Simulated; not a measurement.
Space group P4/mmm (No. 123). a = 2.836 Å, b = 2.836 Å, c = 3.470 Å, α = 90.00°, β = 90.00°, γ = 90.00°
| atom | site | symmetry | x | y | z |
| --- | --- | --- | --- | --- | --- |
| Zn | 1d | 4/mmm | 0.5000 | 0.5000 | 0.5000 |
| Pt | 1a | 4/mmm | 0.0000 | 0.0000 | 0.0000 |

Equation of state of this ZnPt structure (not necessarily the ground state), with shape and atoms relaxed at each volume where symmetry leaves them free. It has no gap at any of these volumes. Method: DFT PBEsol, scalar-relativistic, plane waves, PAW.

Plane waves to 420 eV, a k mesh through Γ of 14×14×12 on the computed 2-atom cell and Gaussian smearing (0.10 eV); no spin polarisation.

```csv
V (Å³/atom),E − E(largest V) (meV/atom),P (GPa)
12.278,92.61,36.01
12.696,14.19,24.39
13.115,-36.49,14.72
13.533,-64.09,6.68
13.952,-72.53,0.00
14.370,-65.05,-5.56
14.789,-44.34,-10.16
15.347,0.00,-15.09
```

Task: Fit a third-order Birch–Murnaghan equation to E(V).

Result: V0 = 13.95 Å³/atom, B0 = 203 GPa, B0' = 5.2.

Spin-orbit coupling is left out, which matters for the bands of heavy elements.

Cost: 8 runs of about 3.9 core-minutes in all, on Arm Neoverse V1 (shared hosts).